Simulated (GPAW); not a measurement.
# InCo3N (Pm-3m) in GPAW: further runs

Aim: see how the results for InCo3N move with the level of theory and the settings. Levels: LDA, PBE, PBEsol, RPBE. Tasks: band structure.

All numbers are computed with GPAW 26.7.0; they aren't measurements. Logs are shortened: lines on timing, memory, paths and dates and some standing lists are left out, and cuts for length are marked. The log counts tension as positive stress, the text compression.

## 1. The crystal as given

It takes space group Pm-3m (No. 221, cubic). The conventional cell has a = 3.827 Å, b = 3.827 Å, c = 3.827 Å, α = 90.00°, β = 90.00°, γ = 90.00°. In (site symmetry m-3m) is surrounded by 12 Co at 2.71 Å. Co (site symmetry 4/mmm) has 2 N at 1.91 Å as nearest neighbours. Around N (site symmetry m-3m) lie 6 Co at 1.91 Å.

The cell comes from a database or a generator and needn't be the stable form of this composition.

## 2. Band structure, LDA, collinear spin, ferromagnetic start

The input, run.py:

```python
from ase.dft.bandgap import bandgap
from ase.io import read, write
from ase.units import GPa
from gpaw import GPAW, PW

atoms = read('InCo3N.xyz')
atoms.set_initial_magnetic_moments([0.0, 2.0, 2.0, 2.0, 0.0])

calc = GPAW(mode=PW(800),
            xc='LDA',
            kpts={'size': (5, 5, 5), 'gamma': True},
            occupations={'name': 'fermi-dirac', 'width': 0.05},
            nbands=42,
            convergence={'density': 1e-05, 'energy': 1e-05},
            maxiter=150,
            txt='gpaw.txt')
atoms.calc = calc
energy = atoms.get_potential_energy()
forces = atoms.get_forces()
stress = atoms.get_stress()
calc.write('gs.gpw')
write('result.traj', atoms)
print(f'Energy: {energy:.6f} eV')
print('Forces (eV/A):')
print(forces.round(4))
print('Stress (GPa):', (stress / GPa).round(3))
print('Moments:', calc.get_magnetic_moments().round(3))
print('Fermi level:', round(calc.get_fermi_level(), 4), 'eV')
print(f'Gap: {bandgap(calc)[0]:.4f} eV, direct: {bandgap(calc, direct=True)[0]:.4f} eV')

path = atoms.cell.bandpath('GXMGRX,MR', npoints=60, eps=1e-4)
bs_calc = calc.fixed_density(kpts=path, symmetry='off', nbands=59,
                             convergence={'bands': 'CBM+6.0', 'eigenstates': 1e-6}, txt='bands.txt')
bs = bs_calc.band_structure()
bs.write('bs.json')
print(f'Gap on the path: {bandgap(bs_calc)[0]:.4f} eV')
```

The input, InCo3N.xyz:

```xyz
5
Lattice="3.8271013967 0.0000000000 0.0000000000 0.0000000000 3.8271013967 0.0000000000 0.0000000000 0.0000000000 3.8271013967" Properties=species:S:1:pos:R:3 pbc="T T T"
In     0.0000000000      0.0000000000      0.0000000000
Co     0.0000000000      1.9135506984      1.9135506984
Co     1.9135506984      0.0000000000      1.9135506984
Co     1.9135506984      1.9135506984      0.0000000000
N      1.9135506984      1.9135506984      1.9135506984
```

Potentials or basis: the program's PAW data sets (release 1.2.1) made for this functional, pw.

Started as:

```
$ OMP_NUM_THREADS=1 python run.py
```

gpaw.txt:

```text
__  _  _
 | _ |_)|_||  |
 |__||  | ||/\| - 26.7.0

Input parameters:
  mode=PW(ecut=800.0),
  convergence={'density': 1e-05, 'energy': 1e-05},
  kpts=MonkhorstPack(size=(5, 5, 5), gamma=True),
  maxiter=150,
  nbands=42,
  occupations=Occupations(name='fermi-dirac', width=0.05),
  xc=XC(name='LDA')

Diagonalizing LCAO Hamiltonian
Converting LCAO to pw mode
   .--------.
  /|        |
 * |        |
 |Co   N    |
 | |  Co    |
 | .--------.
 |/    Co  /
 In-------*

Atoms  # Å, Bohr magnetons
|   | symbol |        x |        y |        z |    initial magnetic moments |
|---|--------|----------|----------|----------|-----------------------------|
| 0 |     In | 0.000000 | 0.000000 | 0.000000 | ( 0.0000,  0.0000,  0.0000) |
| 1 |     Co | 0.000000 | 1.913551 | 1.913551 | ( 0.0000,  0.0000,  2.0000) |
| 2 |     Co | 1.913551 | 0.000000 | 1.913551 | ( 0.0000,  0.0000,  2.0000) |
| 3 |     Co | 1.913551 | 1.913551 | 0.000000 | ( 0.0000,  0.0000,  2.0000) |
| 4 |      N | 1.913551 | 1.913551 | 1.913551 | ( 0.0000,  0.0000,  0.0000) |

Unit cell  # Å
| periodic |        x |        y |        z |  lengths |    angles |
|----------|----------|----------|----------|----------|-----------|
|      yes | 3.827101 | 0.000000 | 0.000000 | 3.827101 | 90.000000 |
|      yes | 0.000000 | 3.827101 | 0.000000 | 3.827101 | 90.000000 |
|      yes | 0.000000 | 0.000000 | 3.827101 | 3.827101 | 90.000000 |

Number of symmetries: 48
Symmetry operations  # r_c * U_cc + t_c -> r_c
|    | kind |            matrix            |
|----|------|------------------------------|
|  0 |  E   |  1, 0, 0,  0, 1, 0,  0, 0, 1 |
|  1 |  σ   |  1, 0, 0,  0, 1, 0,  0, 0,-1 |
|  2 |  σ   |  1, 0, 0,  0, 0, 1,  0, 1, 0 |
|  3 |  C4  |  1, 0, 0,  0, 0, 1,  0,-1, 0 |
|  4 |  C4  |  1, 0, 0,  0, 0,-1,  0, 1, 0 |
|  5 |  σ   |  1, 0, 0,  0, 0,-1,  0,-1, 0 |
|  6 |  σ   |  1, 0, 0,  0,-1, 0,  0, 0, 1 |
|  7 |  C2  |  1, 0, 0,  0,-1, 0,  0, 0,-1 |
|  8 |  σ   |  0, 1, 0,  1, 0, 0,  0, 0, 1 |
|  9 |  C2  |  0, 1, 0,  1, 0, 0,  0, 0,-1 |
| 10 |  C3  |  0, 1, 0,  0, 0, 1,  1, 0, 0 |
| 11 |  S6  |  0, 1, 0,  0, 0, 1, -1, 0, 0 |
| 12 |  S6  |  0, 1, 0,  0, 0,-1,  1, 0, 0 |
| 13 |  C3  |  0, 1, 0,  0, 0,-1, -1, 0, 0 |
| 14 |  C4  |  0, 1, 0, -1, 0, 0,  0, 0, 1 |
| 15 |  S4  |  0, 1, 0, -1, 0, 0,  0, 0,-1 |
| 16 |  C3  |  0, 0, 1,  1, 0, 0,  0, 1, 0 |
| 17 |  S6  |  0, 0, 1,  1, 0, 0,  0,-1, 0 |
| 18 |  σ   |  0, 0, 1,  0, 1, 0,  1, 0, 0 |
| 19 |  C4  |  0, 0, 1,  0, 1, 0, -1, 0, 0 |
| 20 |  C2  |  0, 0, 1,  0,-1, 0,  1, 0, 0 |
| 21 |  S4  |  0, 0, 1,  0,-1, 0, -1, 0, 0 |
| 22 |  S6  |  0, 0, 1, -1, 0, 0,  0, 1, 0 |
| 23 |  C3  |  0, 0, 1, -1, 0, 0,  0,-1, 0 |
| 24 |  S6  |  0, 0,-1,  1, 0, 0,  0, 1, 0 |
| 25 |  C3  |  0, 0,-1,  1, 0, 0,  0,-1, 0 |
| 26 |  C4  |  0, 0,-1,  0, 1, 0,  1, 0, 0 |
| 27 |  σ   |  0, 0,-1,  0, 1, 0, -1, 0, 0 |
| 28 |  S4  |  0, 0,-1,  0,-1, 0,  1, 0, 0 |
| 29 |  C2  |  0, 0,-1,  0,-1, 0, -1, 0, 0 |
| 30 |  C3  |  0, 0,-1, -1, 0, 0,  0, 1, 0 |
| 31 |  S6  |  0, 0,-1, -1, 0, 0,  0,-1, 0 |
| 32 |  C4  |  0,-1, 0,  1, 0, 0,  0, 0, 1 |
| 33 |  S4  |  0,-1, 0,  1, 0, 0,  0, 0,-1 |
| 34 |  S6  |  0,-1, 0,  0, 0, 1,  1, 0, 0 |
| 35 |  C3  |  0,-1, 0,  0, 0, 1, -1, 0, 0 |
| 36 |  C3  |  0,-1, 0,  0, 0,-1,  1, 0, 0 |
| 37 |  S6  |  0,-1, 0,  0, 0,-1, -1, 0, 0 |
| 38 |  σ   |  0,-1, 0, -1, 0, 0,  0, 0, 1 |
| 39 |  C2  |  0,-1, 0, -1, 0, 0,  0, 0,-1 |
| 40 |  σ   | -1, 0, 0,  0, 1, 0,  0, 0, 1 |
| 41 |  C2  | -1, 0, 0,  0, 1, 0,  0, 0,-1 |
| 42 |  C2  | -1, 0, 0,  0, 0, 1,  0, 1, 0 |
| 43 |  S4  | -1, 0, 0,  0, 0, 1,  0,-1, 0 |
| 44 |  S4  | -1, 0, 0,  0, 0,-1,  0, 1, 0 |
| 45 |  C2  | -1, 0, 0,  0, 0,-1,  0,-1, 0 |
| 46 |  C2  | -1, 0, 0,  0,-1, 0,  0, 0, 1 |
| 47 |  i   | -1, 0, 0,  0,-1, 0,  0, 0,-1 |

BZ-sampling:
  Number of BZ points: 125
  Number of IBZ points: 10

  Monkhorst-Pack size: [5, 5, 5]
  Monkhorst-Pack shift: [0, 0, 0]

K-points  # in reciprocal-cell coordinates
|   |                                coordinates |     weight |
|---|--------------------------------------------|------------|
| 0 | (  0.00000000,   0.00000000,   0.00000000) | 0.00800000 |
| 1 | (  0.20000000,   0.00000000,   0.00000000) | 0.04800000 |
| 2 | (  0.20000000,   0.20000000,   0.00000000) | 0.09600000 |
| 3 | (  0.20000000,   0.20000000,   0.20000000) | 0.06400000 |
| 4 | (  0.40000000,   0.00000000,   0.00000000) | 0.04800000 |
| 5 | (  0.40000000,   0.20000000,   0.00000000) | 0.19200000 |
| 6 | (  0.40000000,   0.20000000,   0.20000000) | 0.19200000 |
| 7 | (  0.40000000,   0.40000000,   0.00000000) | 0.09600000 |
| 8 | (  0.40000000,   0.40000000,   0.20000000) | 0.19200000 |
| 9 | (  0.40000000,   0.40000000,   0.40000000) | 0.06400000 |

Plane wave coefficients: 2911
Cutoff: 800.0 eV

Spin-components: 2 (collinear spins)
Bands:           42
Projectors:      29
Spin-degeneracy: 1
Datatype:        complex128

Parallelization:
  kpt:    1
  domain: 1
  band:   1

Density:
  Valence electrons: 45.0
  Components: 2
  Grid points: [25 25 25]
  Charge: 0.0  # |e|

Potential:
  Grid points: [25 25 25]

species:
  In:
    name:    Indium
    Z:       49.0
    valence: 13
    core:    36
    charge:  0.0  # [|e|]
    compensation charges:
      type: gauss
      rc: 0.36  # [Å]
      lmax: 2
    cutoffs:
      filter: 2.09  # [Å]
      core: 2.48  # [Å]
    projectors
    | kind |    occ | energy [eV] | rcut [Å] |
    |------|--------|-------------|----------|
    |   5s |  2.000 |      -8.474 |    1.185 |
    |   5p |  1.000 |      -2.700 |    1.244 |
    |   4d | 10.000 |     -18.723 |    1.148 |
    |    s |        |      18.738 |    1.185 |
    |    p |        |      24.512 |    1.244 |
    |    d |        |       8.489 |    1.148 |

    Using partial waves for In as LCAO basis

  Co:
    name:    Cobalt
    Z:       27.0
    valence: 9
    core:    18
    charge:  0.0  # [|e|]
    compensation charges:
      type: gauss
      rc: 0.32  # [Å]
      lmax: 2
    cutoffs:
      filter: 1.87  # [Å]
      core: 2.55  # [Å]
    projectors
    | kind |    occ | energy [eV] | rcut [Å] |
    |------|--------|-------------|----------|
    |   4s |  2.000 |      -5.672 |    1.005 |
    |   4p |  0.000 |      -1.387 |    1.058 |
    |   3d |  7.000 |      -8.461 |    1.005 |
    |    s |        |      21.539 |    1.005 |
    |    p |        |      25.825 |    1.058 |
    |    d |        |      18.750 |    1.005 |

    Using partial waves for Co as LCAO basis

  N:
    name:    Nitrogen
    Z:       7.0
    valence: 5
    core:    2
    charge:  0.0  # [|e|]
    compensation charges:
      type: gauss
      rc: 0.18  # [Å]
      lmax: 2
    cutoffs:
      filter: 1.11  # [Å]
      core: 0.96  # [Å]
    projectors
    | kind |    occ | energy [eV] | rcut [Å] |
    |------|--------|-------------|----------|
    |   2s |  2.000 |     -18.420 |    0.603 |
    |   2p |  3.000 |      -7.237 |    0.529 |
    |    s |        |       8.791 |    0.603 |
    |    p |        |      19.974 |    0.529 |
    |    d |        |       0.000 |    0.577 |

    Using partial waves for N as LCAO basis

Reference energy: -274819.964977  # eV

eigensolver:
  PPCG
  Converge bands: occupied
  niter=2

density mixing:
  MSR1-Mixer
  Pratt-step length: 0.05
  Maximum mixing coefficient: 0.75
  Old densities: 10
  SVD Regularization: 0.005
  Good broyden scale: 1.0
  Trust region scale: 1.0
  Backstep threshold: 4.0
  History deletion threshold: 6.0
  Fourier metric: weight=20.0, sigma=0.015

occupation numbers:
  Fermi-Dirac:
    width: 0.0500  # eV

poisson solver:
  ecut: 6400.0  # eV

xc functional:
  name: None

convergence criteria:
- Maximum integral of absolute [dens]ity change: 1e-05 electrons / valence electron
- Maximum [total energy] change in last 3 cyles: 1e-05 eV / valence electron
- Maximum integral of absolute [eigenst]ate change: 4e-08 eV^2 / valence electron
maximum number of iterations: 150

SCF iterations
|iter     | |      energy | eigst |  dens |  magmom |
|---------|-|-------------|-------|-------|---------|
|iter:   1| |  -42.557257 | +0.61 |       |  +6.0092|
|iter:   2| |  -42.274197 | -1.34 | -0.89 |  +5.8725|
|iter:   3| |  -41.836098 | -1.61 | -0.95 |  +4.7425|
|iter:   4| |  -41.672393 | -2.01 | -1.15 |  +4.1051|
|iter:   5| |  -41.729404 | -2.56 | -1.43 |  +3.2541|
|iter:   6| |  -41.760333 | -3.04 | -1.83 |  +2.6232|
|iter:   7| |  -41.768942 | -3.51 | -2.15 |  +2.2580|
|iter:   8| |  -41.769505 | -4.29 | -2.47 |  +2.3335|
|iter:   9| |  -41.769571 | -5.34 | -3.17 |  +2.3062|
|iter:  10| |  -41.769566c| -6.36 | -3.83 |  +2.3065|
|iter:  11| |  -41.769564c| -6.85 | -4.13 |  +2.3036|
|iter:  12| |  -41.769564c| -7.68c| -4.67 |  +2.3034|
|iter:  13| |  -41.769564c| -8.03c| -5.18c|  +2.3034|

Converged in 13 steps
Energy contributions relative to reference atoms: (reference = -274819.964977)

Energy contributions:
  Kinetic:          56.603237
  Coulomb:         -46.811493
  Zero:             -0.009337
  External:          0.000000
  Xc:              -51.536932
  Entropy:          -0.030079
  Spinorbit:         0.000000
  ----------------------------
  Free energy:     -41.784604
  Extrapolated:    -41.769564

dipole moment: (-23.266687, -23.266687, -23.266687)  # |e|*Ang

Total magnetic moment: (0.000000, 0.000000, 2.303448)

Local magnetic moments
|        x |        y |         z |
|----------|----------|-----------|
| 0.000000 | 0.000000 | -0.026959 |  # In   0
| 0.000000 | 0.000000 |  0.765413 |  # Co   1
| 0.000000 | 0.000000 |  0.765413 |  # Co   2
| 0.000000 | 0.000000 |  0.765413 |  # Co   3
| 0.000000 | 0.000000 |  0.043007 |  # N    4

Fermi level: 10.878
Eigenvalues  # (at kpt = [0.000, 0.000, 0.000])
| band index |      eig [eV] | occ [0-1] |      eig [eV] | occ [0-1] |
|------------|---------------|-----------|---------------|-----------|
|          0 |        -6.484 |     1.000 |        -6.332 |     1.000 |
|        ... |               |           |               |           |
|         14 |         7.876 |     1.000 |         8.415 |     1.000 |
|         15 |         9.299 |     1.000 |         9.891 |     1.000 |
|         16 |         9.299 |     1.000 |         9.891 |     1.000 |
|         17 |         9.686 |     1.000 |        10.239 |     1.000 |
|         18 |         9.686 |     1.000 |        10.239 |     1.000 |
|         19 |         9.686 |     1.000 |        10.239 |     1.000 |
[... 8 lines left out ...]
|         28 |        16.600 |     0.000 |        16.949 |     0.000 |
|         29 |        16.600 |     0.000 |        16.949 |     0.000 |
|        ... |               |           |               |           |
|         41 |        27.832 |     0.000 |        28.005 |     0.000 |

No gap
No difference between direct/indirect transitions

Forces  # eV/Ang
|        x |        y |        z |
|----------|----------|----------|
|  0.00000 |  0.00000 |  0.00000 |  # In   0
|  0.00000 | -0.00000 | -0.00000 |  # Co   1
| -0.00000 | -0.00000 | -0.00000 |  # Co   2
| -0.00000 | -0.00000 |  0.00000 |  # Co   3
|  0.00000 |  0.00000 |  0.00000 |  # N    4

Stress tensor  # eV/Ang^3
|        x |        y |        z |
|----------|----------|----------|
| 0.080646 | 0.000000 | 0.000000 |
| 0.000000 | 0.080646 | 0.000000 |
| 0.000000 | 0.000000 | 0.080646 |

# Writing to gs.gpw (mode='')
```

Wall time 4 min (1 thread of Arm Neoverse V2, shared host); peak memory 0.65 GiB.

Results:

- Free energy: -41.7846 eV
- Pressure: -12.9 GPa
- Band gap along the path: none (metal or under the smearing width)
- Net moment: 2.30 μB per cell
- Site moments: In -0.03; Co +0.77; N +0.04 μB

Levels at the corners of the path, in eV from the Fermi level:
Spin up:
```tsv
point	band 22	band 23	band 24	band 25	band 26	band 27
Γ	-0.71	-0.71	-0.42	1.36	2.44	2.44
X	-0.71	-0.68	-0.68	1.57	1.81	4.30
M	-0.49	-0.23	-0.23	-0.03	3.55	3.61
Γ	-0.71	-0.71	-0.42	1.36	2.44	2.44
R	-0.66	-0.66	-0.66	1.00	1.00	1.00
X	-0.71	-0.68	-0.68	1.57	1.81	4.30
M	-0.49	-0.23	-0.23	-0.03	3.55	3.61
R	-0.66	-0.66	-0.66	1.00	1.00	1.00
```
Spin down:
```csv
point,band 17,band 18,band 19,band 20,band 21,band 22,band 23,band 24,band 25,band 26
Γ,-0.99,-0.64,-0.64,-0.64,0.24,0.24,0.24,0.43,1.91,2.46
X,-1.11,-0.85,-0.82,-0.82,-0.28,0.11,0.11,0.24,2.05,2.21
M,-1.54,-1.09,-0.69,-0.64,-0.42,-0.02,0.61,0.61,0.70,3.75
Γ,-0.99,-0.64,-0.64,-0.64,0.24,0.24,0.24,0.43,1.91,2.46
R,-1.48,-1.48,-1.48,-0.37,-0.37,0.23,0.23,0.23,1.70,1.70
X,-1.11,-0.85,-0.82,-0.82,-0.28,0.11,0.11,0.24,2.05,2.21
M,-1.54,-1.09,-0.69,-0.64,-0.42,-0.02,0.61,0.61,0.70,3.75
R,-1.48,-1.48,-1.48,-0.37,-0.37,0.23,0.23,0.23,1.70,1.70
```

Caveat: spin-orbit coupling is left out, which moves the levels of the heavy elements.

(Part 1 of 3 ends here.)
